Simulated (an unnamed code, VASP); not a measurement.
# GaSb: VASP beside the unnamed code, part 2 of 2

Wanted: the spread between two codes on one cell, functional and k mesh. The cell is taken from a series of runs on this material, whose earlier steps may have relaxed, scaled, displaced or heated it; both programs get it as it stands.

VASP 6.6.1 and the unnamed code.

So far: Starting point; VASP: zone-centre phonons, PBEsol.

## (3) the unnamed code: zone-centre phonons, PBEsol

Level of this step: the unnamed code beside VASP: Kohn-Sham DFT, plane waves, PBEsol (unnamed code).

The unnamed code runs on its PAW soft_1 files.

The same cell, functional, mesh and smearing now go to the unnamed code, which takes its cutoff from its data sets.

File input.yaml:

```yaml
crystal:
  lattice:
    - [0.0, 3.0970112671, 2.9335375928]
    - [3.0970112671, 0.0, 2.9335375928]
    - [3.0970112671, 3.0970112671, 0.0]
  atoms:
    - { symbol: Ga, position: [0.0, 0.0, 0.0] }
    - { symbol: Sb, position: [0.75, 0.75, 0.75] }
kpoints:
  mp_grid: { grid: [12, 12, 12] }
hamiltonian:
  xc: pbesol
  pseudopotentials: { kind: paw, paw: { folder: soft_1 }, xc_functional: pbe }
scf:
  occupations: { method: methfessel_paxton, width: 0.2 }
output:
  eigenvalues: true
phonons:
  method: dfpt
```

The run is started by

```
dft run input.yaml --threads 4 --pin off --max-ram 10240MiB --backend cpu --events-out ev --progress --plain --runs-dir out
```

Numbers of over 12 decimals in the logs are rounded to 6 here.

The log of the run:

```text
zone centre: on kpoints.mp_grid the ground state, and the responses unless they are solved on pairs of k-points, stand on 280 of the mesh's 1728 k-points, reduced under 4 symmetry operations, with k and −k counted as one. Each operation leaves every solved displacement unchanged or reverses it
Engine: dft, aarch64-unknown-linux-gnu
Pseudopotentials: kind: paw
Pseudopotential: Ga, paw, valence charge 13, recommended cutoff 420 eV (normal), soft_1/Ga.paw
Pseudopotential: Sb, paw, valence charge 15, recommended cutoff 420 eV (normal), soft_1/Sb.paw
Functional definition: PBEsol
  exchange = pbesol_x
  correlation = pbesol_c
Crystal: 2 atoms, lattice volume = 56.274 Å³
Basis set: ecut = 420 eV, 1097 PW (Γ), exchange–correlation on 60×60×60 points (8 copies of the dense FFT grid, shifted against one another)
Bands: 18, of which v1, the nominal top of the filled ones, is band 14 counted from 1 (13 counted from 0)
Symmetry: 8 space group operations
k-points: 280 of 1728 (irreducible under 4 space group operations, time reversal used)
Non-local potential: Ga, projectors of the file, l = 0: 2, l = 1: 2, l = 2: 3, l = 3: 1
Non-local potential: Sb, projectors of the file, l = 0: 2, l = 1: 2, l = 2: 2, l = 3: 1
PAW form: soft (Blöchl's): semilocal exchange-correlation on the pseudo side does not see the compensation charge
PAW frozen core: Ga, regenerated for the run's functional, and the local potential with it (the file was generated under x = pbe(κ = 0.804, μ = 0.219515), c = pbe(β = 0.066725))
PAW frozen core: Sb, regenerated for the run's functional, and the local potential with it (the file was generated under x = pbe(κ = 0.804, μ = 0.219515), c = pbe(β = 0.066725))
PAW one-centre angular grid: Ga, 590 points (default); XC on 64 Gauss nodes
PAW one-centre angular grid: Sb, 590 points (default); XC on 64 Gauss nodes
Initial density: superposition of atomic densities (chi_scale 0.1, normalization cell, long waves kept (reshape's long-wave potential 0.00 eV rms))
Initial wavefunctions: pseudopotential atomic-orbital guess
Functional: x = pbesol(κ = 0.804, μ = 0.123457), c = pbesol(β = 0.046)
SCF iter   1: F=—  HF=-10151.685315 eV  |F-HF|=—  |Δ(HF+E_count)|=         —  Δρ=3.20e-2  dr2=4.12e-1  ethr=3.10e-3  ⟨swp⟩=5.7  Hψ=26003  notcnv=0
preconditioner: auto → none  [insulator: Δε(μ)=0.193 eV  Ē_g=14.780 eV  σ=0.200 eV  W_gap=0.72  n_scr=14 (ndim 8)  ℏωp=21.0 eV  f_vac=0.005  D(μ)=0.02/eV (n_scr^D=0)  ε∞_Penn≈3.0]
SCF iter   2: F=—  HF=-10151.608197 eV  |F-HF|=—  |Δ(HF+E_count)|=   7.71e-2  S|Δr|=    0.00e0  Δρ=1.46e-2  dr2=6.95e-2  ethr=1.47e-3  ⟨swp⟩=2.0  Hψ=8386  notcnv=0
SCF iter   3: F=—  HF=-10151.606422 eV  |F-HF|=—  |Δ(HF+E_count)|=   1.77e-3  S|Δr|=    0.00e0  Δρ=4.94e-3  dr2=1.29e-2  ethr=2.48e-4  ⟨swp⟩=2.0  Hψ=8011  notcnv=0
SCF iter   4: F=—  HF=-10151.600650 eV  |F-HF|=—  |Δ(HF+E_count)|=   5.77e-3  S|Δr|=    0.00e0  Δρ=8.48e-4  dr2=2.17e-4  ethr=4.59e-5  ⟨swp⟩=2.0  Hψ=7561  notcnv=0
SCF iter   5: F=—  HF=-10151.600613 eV  |F-HF|=—  |Δ(HF+E_count)|=   3.73e-5  S|Δr|=    0.00e0  Δρ=3.58e-4  dr2=2.49e-5  ethr=7.74e-7  ⟨swp⟩=2.0  Hψ=7564  notcnv=0
SCF iter   6: F=—  HF=-10151.600617 eV  |F-HF|=—  |Δ(HF+E_count)|=   4.21e-6  S|Δr|=    0.00e0  Δρ=3.56e-5  dr2=5.71e-7  ethr=8.91e-8  ⟨swp⟩=2.0  Hψ=8754  notcnv=0
SCF iter   7: F=—  HF=-10151.600618 eV  |F-HF|=—  |Δ(HF+E_count)|=   3.63e-7  S|Δr|=    0.00e0  Δρ=6.93e-6  dr2=2.37e-8  ethr=2.04e-9  ⟨swp⟩=2.0  Hψ=8967  notcnv=0
SCF iter   8: F=—  HF=-10151.600618 eV  |F-HF|=—  |Δ(HF+E_count)|=   2.28e-8  S|Δr|=    0.00e0  Δρ=1.72e-6  dr2=1.51e-9  ethr=8.46e-11  ⟨swp⟩=2.1  Hψ=6270  notcnv=0
SCF iter   9: F=-10151.600618 eV  HF=-10151.600618 eV  |F-HF|=7.28e-12  |Δ(HF+E_count)|=  4.26e-10  S|Δr|=    0.00e0  Δρ=1.45e-7  dr2=9.52e-12  ethr=1.00e-12  ⟨swp⟩=5.1  Hψ=28127  notcnv=0
SCF 1 converged in 9 iterations: F = -10151.600618 eV  dr2 = 9.52e-12
  greatest PAW one-centre occupation: 0.996 electrons in one spin orbital (limit 2), on the Sb atom at site 1 (counted from 0), in its partial waves of l = 2
DFPT response loops at Γ: preconditioner auto → Kerker (q_TF=auto, 2.429 Å⁻¹) (partly filled bands, converged f_vac=0.071); β = 1.00, the filter's whole step (`scf.mixing.beta` (0.50) is not read by the response loops under this deck's `scf.mixing.preconditioner`; to damp them name `kerker` or `kerker_dos`, under which they read `scf.mixing.beta`, and type it under 1.00, their step now; both keys bind the ground state too); Broyden in place of MSR1
SCF converged after 9 iterations
Stability not checked: this state was not tested for a lower state beside it, because cold or Methfessel-Paxton smearing, or corrected tetrahedra, fill the levels in a way that the test cannot read (fill_not_monotonic; see scf.lower_state_search)
Free energy (F): -10151.600618 eV
Harris-Foulkes:  -10151.600618 eV  (|F-HF|=7.28e-12)
Internal energy: -10151.601124 eV  (E = F + TS)
E sigma→0 (E₀):  -10151.600744 eV
Entropy (-TS):   0.000506 eV (0.253 meV/atom)
Fermi energy:    8.040359 eV
Step filling:    the computed levels leave a gap of 0.1094 eV = 0.5 smearing widths at the electron count; against every level under it full and every level over it empty, smearing changes F+E_penalty+E_count by +0.179 meV and its σ→0 estimate by +0.052 meV
--- Per-component energies (eV) ---
  E_band       = -256.017381
  E_kinetic    = 276.113282
  E_local      = -3356.388145  (includes V_loc(G=0)·N_el)
  E_nonlocal   = 299.810095
  E_hartree    = 1718.450786
  E_xc         = -160.544634
  E_vxc        = -146.295294  (∫ρ·V_xc dr)
  E_paw        = -6420.879962  (= ΣΔE_a)
  E_vpaw       = -766.158791  (= ΣTr[D̂ρ^β])
  E_aug_tail   = -0.000071  (compensation charges beyond the density's cutoff)
  E_ewald      = -2509.357307
  E_core_change = 1.194834  (= ΣΔE_core)
  E_smearing   = 0.000506  (= −TS)
  E_closure    = 0.000000  (closes the sum)
  Σ components = -10151.600618   (vs F -10151.600618, Δ=0.00e0)
--- Band table (eV; the first three rows and the last of 280) ---
  k-point 0: bands = [... 10 lower, -3.7148, 7.8038, 7.8038, 7.9886, 8.0980, 10.5827, 10.7383, 10.7383]
  k-point 1: bands = [... 10 lower, -3.6416, 6.5912, 7.6679, 7.8856, 8.8379, 10.7309, 10.9068, 11.0160]
  k-point 2: bands = [... 10 lower, -3.4261, 5.1753, 7.3600, 7.6214, 8.9202, 11.1608, 11.2562, 11.9091]
  k-point 279: bands = [... 10 lower, -1.0687, 1.1914, 5.0532, 5.0532, 8.4682, 8.8288, 16.7335, 16.7335]
--- Phonons (Γ-DFPT): 4 representative perturbations + reference, on 280 of 1728 k-points (Σ response iterations 12) ---
  k mesh reduced under 4 symmetry operations, with k and −k counted as one. Each operation leaves every solved displacement unchanged or reverses it
  ASR residual: 1.575e-4 → 0.000e0 eV/Å²; symmetrization residual: 7.329e-6 eV/Å²
  ASR residual per site (eV/Å²): 1.57e-4 9.19e-5
  Γ frequencies (cm⁻¹): 0.00 0.00 0.00 221.92 223.19 223.19
  non-analytic LO–TO correction: not included (Born effective charges unavailable; polar crystals: no LO–TO splitting at Γ)
```

Wall time 28 s (4 threads of Arm Neoverse V2, shared host); peak memory 1.1 GiB.

## (4) Differences

Known differences besides the potentials themselves: the data sets hold 28 valence electrons in the unnamed code (on its PAW soft_1 files) and 18 in VASP; the cutoff is 420 eV in the unnamed code and 500 eV in VASP; the unnamed code makes its cores anew for this functional, VASP keeps those of its PBE data sets. Total energies have different zeros and are not compared.

The two programs side by side:

```csv
quantity,unnamed code,VASP,difference
optical mode 1 (cm⁻¹),221.9,222.8,-0.41 %
optical mode 2 to 3 (cm⁻¹),223.2,224.3,-0.49 %
```

Modes are paired by rising frequency, not by their patterns, so a pair may set unlike modes beside each other; they are those without the splitting of longitudinal modes.

## (5) Outcome

- r.m.s. difference of the optical zone-centre modes, each program's sorted by frequency (zone-centre phonons, PBEsol): 1.0 cm⁻¹

The r.m.s. difference of the optical zone-centre modes, each program's sorted by frequency is 1.0 cm⁻¹ (zone-centre phonons, PBEsol). The data sets hold unlike numbers of valence electrons (28 in the unnamed code and 18 in VASP), so part of the differences may come from the potentials. How closely two codes agree says nothing of how well the functional describes the real material.

[Lines on the potential files, build, host, timing and source positions are cut from VASP's logs without a mark.]

[Logs are printed without paths, hosts, clocks, repeated set-up lines and the standing remarks that a program may print on its own settings, such as how far it seeks lower states.]

[Hosts, paths, dates, database ids (printed as entryN), source tags and the programs' standing remarks are cut or masked in the printed files.]

[VASP runs that did not converge can be left out without a line of their own.]
